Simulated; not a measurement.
Input and command of a plane-wave DFT calculation:

```yaml
crystal:
  lattice:
    - [3.883740501, 0.0, 0.0]
    - [0.0, 3.883740501, 0.0]
    - [0.0, 0.0, 4.1794567828]
  atoms:
    - { symbol: Sc, position: [0.0, 0.0, 0.0] }
    - { symbol: Pd, position: [0.0, 0.5, 0.5] }
    - { symbol: Pd, position: [0.5, 0.0, 0.5] }
    - { symbol: Pd, position: [0.5, 0.5, 0.0] }
basis:
  ecutwfc: 420
kpoints:
  mp_grid: { grid: [14, 14, 14] }
hamiltonian:
  xc: pbesol
scf:
  occupations: { method: gaussian, width: 0.1 }
output:
  forces: true
  stress: true
  eigenvalues: true
relax:
  adjacent_minimum: "off"
  f_tol: 0.008
  max_steps: 40
  cell: { stress_tol: 0.015, fix: [c, angles] }
```

```bash
dft run input.yaml --threads 1 --pin off --max-ram 2560MiB --backend cpu --events-out ev --progress --plain --runs-dir out
```

Processor: Arm Neoverse V1, 1 thread, on a host shared with other jobs.

**Question.** How long does it run, and how much memory does it take?

**Answer.** About 2.9 min on 1 thread of Arm Neoverse V1, with other jobs on the host, peak memory 0.73 GiB. It solves 39 bands at 288 k points (the mesh reduced by symmetry) with about 1229 plane waves (on the last cell), in 34 SCF iterations over 5 ionic steps.
